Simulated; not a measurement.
# What moves the pressure of BeSe?

```
CELL_PARAMETERS angstrom
0.00000 2.53500 2.53500
2.53500 0.00000 2.53500
2.53500 2.53500 0.00000
ATOMIC_POSITIONS crystal
Be 0.00000 0.00000 0.00000
Se 0.75000 0.75000 0.75000
```

Atoms are numbered in the order listed.

The cell comes from COD entry 9008837, which wasn't checked; take it as a given geometry. It differs from other determinations.

Computed with an electronic-structure code, DFT, PBE, all-electron LAPW, scalar-relativistic.

Numerical set-up: a Γ-centred 10×10×10 k mesh, Fermi–Dirac smearing of 0.02 eV, basis error target 1 meV/atom, no spin polarisation.

In this reference run the pressure is 5.4 GPa (positive in compression). Each change below is made alone, on the same k mesh, with fractional coordinates held unless an atom is moved; x, y and z are the Cartesian axes.

**Question.** Order the changes by the shift of the pressure, most negative first.
A. spin-orbit coupling on
B. functional pbesol
C. no relativity
D. functional r2scan
E. functional lda
F. volume scaled by 0.975

**Answer.** E (-4.8 GPa), B (-2.4 GPa), D (-0.5 GPa), A (0.0 GPa), C (+0.5 GPa), F (+2.5 GPa).

Cost: 7 timed runs behind this (inputs of 2 atoms) took 4.7 to 25 s of wall time each (median 6.4 s), on one thread (processor not recorded). The program was a development build.
